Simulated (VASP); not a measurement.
**Tl3Ge under changes of volume**

One of the cells (28.803 Å³/atom); the others are scaled copies at fixed shape and fractional positions:

```
Tl Ge
1.0
    -2.68987    2.68987    3.98090
     2.68987   -2.68987    3.98090
     2.68987    2.68987   -3.98090
Tl Ge
3 1
Direct
  0.50000 0.50000 0.00000
  0.25000 0.75000 0.50000
  0.75000 0.25000 0.50000
  0.00000 0.00000 0.00000
```

The cell comes from a database or a generator and needn't be the stable form of this composition.

- Program: VASP 6.6.1
- Functional: PBE
- Potentials or basis: VASP PAW PBE potentials, release 64 (Tl_d, Ge_d)
- Cutoff: 520 eV
- k mesh: 7 × 7 × 7
- Occupations: fermi-dirac, width 0.05 eV
- Spin: no spin polarisation

```tsv
volume (Å³/atom)	energy over the lowest point (meV/atom)	pressure (GPa)
26.544	?	?
27.109	7.02	1.8
27.674	2.06	0.9
28.803	0.00	-0.4
29.368	2.26	-1.0
29.933	6.35	-1.5
```

Q: What does the run at 26.544 Å³/atom give?

A: Energy over the lowest point 15.08 meV/atom; pressure 2.7 GPa.

Worked out: A Birch-Murnaghan fit of order 3 (a polynomial in V^(-2/3)) to the other rows has its minimum at 28.48 Å³/atom with B0 = V·E''(V) = 32 GPa and B' = 5.7 at fixed shape and positions, which overstates the stiffness. It gives 15.10 meV/atom at 26.544 Å³/atom, against the run's 15.08, and -dE/dV = 2.8 GPa, against 2.7.

Energies are extrapolated to zero smearing.

Timing: 6 timed runs behind this (PBE equation of state; inputs of 4 atoms) took 75 to 92 s of wall time each (median 86 s), on one MPI rank of AMD EPYC 9R45 (Zen 5). Launch command: `mpirun -np 1 vasp_std > vasp.out`. The hosts were shared, so the times are rough.
